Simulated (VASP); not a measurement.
The system is In2Au.

```
CELL_PARAMETERS angstrom
0.00000 3.28799 3.28799
3.28799 0.00000 3.28799
3.28799 3.28799 0.00000
ATOMIC_POSITIONS crystal
In 0.75000 0.75000 0.75000
In 0.25000 0.25000 0.25000
Au 0.00000 0.00000 0.00000
```

The cell is a database's computed one.

```yaml
Program: VASP 6.6.1
Task: relaxation of cell and atoms
Functional: PBE
Potentials_or_basis: VASP PAW PBE potentials, release 64 (In_d, Au)
Cutoff: 600 eV
k_mesh: 12 × 12 × 12
Occupations: gaussian, width 0.1 eV
Spin: no spin polarisation
```

At the start: pressure 3.2 GPa; volume 23.70 Å³/atom.

**Question.** How do energy, volume and symmetry change on relaxing?

**Answer.** Over 3 steps the energy falls by 12.7 meV/atom and the volume is 25.01 Å³/atom (+5.5 %); space group Fm-3m (No. 225, to 0.05 Å).

Step by step:
| step | energy change (eV) | largest force (eV/Å) | pressure (GPa) | volume (Å³) |
| --- | --- | --- | --- | --- |
| 1 | 0.0000 | 0.0000 | 3.24 | 71.09 |
| 2 | -0.0353 | 0.0000 | -0.76 | 76.14 |
| 3 | -0.0380 | 0.0000 | 0.01 | 75.02 |

Final structure:
```
In Au
1.0
     0.00000    3.34747    3.34747
     3.34747    0.00000    3.34747
     3.34747    3.34747    0.00000
In Au
2 1
Cartesian
  5.0212 5.0212 5.0212
  1.6737 1.6737 1.6737
  0.0000 0.0000 0.0000
```

Run time: the PBE cell relaxation behind this (3 atoms in its input) needed 15 min on one MPI rank of AMD EPYC 7R43 (Zen 3). Launch command: `mpirun -np 1 vasp_std > vasp.out`. The host was shared with other jobs, which can slow a run.
